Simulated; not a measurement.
Co on a Ga site in GaSe

All numbers below come from an electronic-structure code, DFT PBEsol, scalar-relativistic, plane waves, PAW. Run with 420 eV cutoff, 2×2×2 k-mesh, Gaussian smearing of 0.01 eV, collinear spin.

Host crystal, relaxed:

```yaml
crystal:
  lattice:
    - [1.87345, 1.08164, 8.16846]
    - [-1.87345, 1.08164, 8.16846]
    - [0.00000, -2.16328, 8.16846]
  atoms:
    - { symbol: Ga, position: [0.95020, 0.95020, 0.95020] }
    - { symbol: Ga, position: [0.04945, 0.04945, 0.04945] }
    - { symbol: Se, position: [0.23572, 0.23572, 0.23572] }
    - { symbol: Se, position: [0.43062, 0.43062, 0.43062] }
```

Supercell of 48 atoms, rows in host cell vectors: -3 3 0; -1 2 -2; -3 0 2. Atoms relax at the host's cell, keeping the symmetry that the supercell leaves at the site. The cell is small, so energies carry finite-size errors of tenths of an eV. The host's Kohn–Sham gap is 1.03 eV.

Defect: Co on a Ga site at (0.950, 0.950, 0.950) of the host cell, charge -1.

Question: Give the relaxed supercell.

Answer:
```
CELL_PARAMETERS angstrom
-11.24072 0.00000 0.00000
-5.62036 5.40819 -8.16846
-5.62036 -7.57147 -8.16846
ATOMIC_POSITIONS crystal
Co 0.24554 0.60233 0.57326
Ga 0.92871 0.58490 0.56356
Ga 0.09525 0.83503 0.31375
Ga 0.25929 0.08679 0.06131
Ga 0.58951 0.58490 0.56356
Ga 0.75956 0.83526 0.31229
Ga 0.92660 0.08604 0.06129
Ga 0.42264 0.83503 0.31375
Ga 0.59273 0.08604 0.06129
Ga 0.09255 0.33977 0.80842
Ga 0.75941 0.33664 0.81121
Ga 0.42592 0.33977 0.80842
Ga 0.90850 0.16266 0.68700
Ga 0.57544 0.16517 0.68507
Ga 0.73967 0.41110 0.43948
Ga 0.90823 0.66190 0.18830
Ga 0.24099 0.16517 0.68507
Ga 0.39145 0.43211 0.45166
Ga 0.57212 0.66219 0.18869
Ga 0.07642 0.41110 0.43948
Ga 0.24367 0.66219 0.18869
Ga 0.74153 0.91249 0.93716
Ga 0.40812 0.91314 0.93729
Ga 0.07549 0.91249 0.93716
Se 0.18711 0.83536 0.45710
Se 0.85552 0.83524 0.45434
Se 0.02123 0.08631 0.20428
Se 0.18878 0.33602 0.95308
Se 0.52156 0.83524 0.45434
Se 0.68834 0.08558 0.20441
Se 0.85488 0.33576 0.95442
Se 0.35485 0.08631 0.20428
Se 0.52161 0.33576 0.95442
Se 0.02233 0.58821 0.70426
Se 0.68816 0.58613 0.70422
Se 0.35187 0.58821 0.70426
Se 0.47844 0.49445 0.21534
Se 0.14625 0.49636 0.21228
Se 0.31330 0.74573 0.96144
Se 0.47900 0.99738 0.71130
Se 0.81177 0.49636 0.21228
Se 0.97987 0.74544 0.96148
Se 0.14682 0.99557 0.71095
Se 0.64620 0.74573 0.96144
Se 0.81333 0.99557 0.71095
Se 0.31492 0.24868 0.46052
Se 0.97999 0.24572 0.46097
Se 0.64255 0.24868 0.46052
```
Around the defect: 3 Se at 2.34 Å, 1 Ga at 2.38 Å. The run ended with a moment of 3.00 μB, which may not be the ground spin state.

Wall times with 48 atoms in the input, where recorded: PBEsol single point, 3.6 min on 4 threads of Intel Xeon at 2.5 GHz (Skylake/Cascade Lake); PBEsol relaxation (3 runs), 4.6 to 6.7 min each on 4 threads of AMD EPYC 9R45 (Zen 5). Launch command: `dft run input.yaml --threads 4 --pin off --max-ram 10240MiB --backend cpu --events-out ev --progress --plain --runs-dir out`. Each time covers all that its run computed. The machines were shared with other jobs. The program was a development build.
